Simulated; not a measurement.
SiP2O7: what a change does to the field gradients

Base: a COD entry, its atoms then relaxed with PBE in this cell.

```xyz
20
Lattice="4.7158 0.0000 0.0000 -2.3579 4.0840 0.0000 0.0000 0.0000 11.9170" Properties=species:S:1:pos:R:3 pbc="T T T"
Si    0.0000    0.0000    0.1239
Si    0.0000    0.0000    6.0824
P     2.3579    1.3613    4.6617
P     0.0000    2.7227   10.6202
P     2.3579    1.3613    1.5447
P     0.0000    2.7227    7.5032
O     3.8117    1.1168    1.1579
O     0.9387    3.8594    7.1164
O     1.8428    2.7426    1.1579
O    -1.4538    2.9672    7.1164
O     1.4192    0.2246    1.1579
O     0.5151    1.3414    7.1164
O     2.3579    1.3613    3.1032
O     0.0000    2.7227    9.0617
O     3.8117    1.1168    5.0484
O     0.9387    3.8594   11.0069
O     1.8428    2.7426    5.0484
O    -1.4538    2.9672   11.0069
O     1.4192    0.2246    5.0484
O     0.5151    1.3414   11.0069
```

Sites (sets of like atoms) are named by element and the number of their first atom in this list.

All values are calculated (DFT, PBE, plane waves and PAW, scalar-relativistic, 420 eV cutoff, Γ-centred 5×5×2 k-points, Fermi–Dirac smearing 0.02 eV), not measured.

(1) Variant: z stretched by 2 %, ions relaxed. What happens to the gradients (10²¹ V/m²)?

## Answers

(1) 

```json
{"site": "Si", "atoms": "1, 2", "V_zz base": "0.23", "η base": "0.00", "V_zz variant": "0.054", "η variant": "0.00"}
{"site": "P", "atoms": "3, 4, 5, 6", "V_zz base": "4.11", "η base": "0.00", "V_zz variant": "4.21", "η variant": "0.00"}
{"site": "O7", "atoms": "7, 8, 9, 10, 11, …", "V_zz base": "12.11", "η base": "0.30", "V_zz variant": "12.34", "η variant": "0.28"}
{"site": "O13", "atoms": "13, 14", "V_zz base": "15.91", "η base": "0.00", "V_zz variant": "16.41", "η variant": "0.00"}
```

The largest change of V_zz is on O13, from 15.91 to 16.41. The whole tensor moves most on O7, by 0.94 along its most changed direction. In per cent, |V_zz| changes by +2 on P, +2 to +3 on O (all sites that start above 0.5).

For the base: At this cell the PBE pressure is 5 GPa (principal stresses up to 8 GPa in size), so with PBE the cell would grow if it were relaxed.

Of two timed runs behind this (inputs of 20 atoms), the shorter took 44 s of wall time and the longer 96 s, on one thread of Arm Neoverse V2. Launch command: `dft run input.yaml --threads 1 --pin off --max-ram 3072MiB --backend cpu --events-out ev --progress --plain --runs-dir out`. The hosts were shared, and the program was a development build.
